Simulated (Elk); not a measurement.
Compton profiles of Si2W (I4/mmm)

```yaml
crystal:
  lattice:
    - [-1.60690, 1.60690, 3.91495]
    - [1.60690, -1.60690, 3.91495]
    - [1.60690, 1.60690, -3.91495]
  atoms:
    - { symbol: Si, position: [0.33470, 0.33470, 0.00000] }
    - { symbol: Si, position: [0.66530, 0.66530, 0.00000] }
    - { symbol: W, position: [0.00000, 0.00000, 0.00000] }
```

Computed, not measured; unless marked otherwise by LDA, all-electron APW+lo in Elk 11.2.3 with local patches, scalar-relativistic. k mesh 10×10×10, Fermi-Dirac smearing of 0.027 eV, RKmax 7.5. Cell and positions are as listed in the database, not relaxed. This phase needn't be the one found at ambient conditions.

The momentum density of the 36 electrons in bands (cores left out) is summed up to 8 bohr⁻¹ and integrated over planes: J(p) = ∬ ρ(p) d²p⊥, in electrons a cell per bohr⁻¹, impulse approximation, no correlation correction.

(1) What are the directional profiles (Cartesian directions)?

(2) How many electrons have |p| along the first direction under 4 bohr⁻¹?

Results:

(1) 

```
p (bohr⁻¹)    J[x]    J[z]
      0.00  11.095  11.187
      0.25  10.834  10.728
      0.50   9.529   9.787
      0.75   7.672   7.810
      1.00   5.460   5.111
      1.25   3.391   3.368
      1.50   2.396   2.450
      1.75   1.865   1.956
      2.00   1.632   1.577
      2.25   1.385   1.326
      2.50   1.171   1.182
      2.75   1.043   1.073
      3.00   0.970   0.982
      3.25   0.902   0.898
      3.50   0.840   0.838
      3.75   0.777   0.778
      4.00   0.716   0.714
```

(2) Twice the area under J[x] is 27.89 (the cutoff trims the planes, and the coarse grid in p adds an error of a per cent or so) of 36; the rest lies at higher momentum, in the tails that orthogonality to the cores and any tightly bound shells give, or beyond the cutoff.

Keep in mind: coarse k mesh; no spin-orbit coupling on heavy atoms; this read-out of Elk was held against a second program or published values on a few crystals only; momentum cutoff trims the tails of tight shells; anisotropy of a metal carries mesh noise.

The Elk run behind this (3 atoms in its input, one SCF iteration) took 4.6 min on 2 threads of Arm Neoverse N1. The command was `OMP_NUM_THREADS=2 elk`. The host was shared with other jobs.
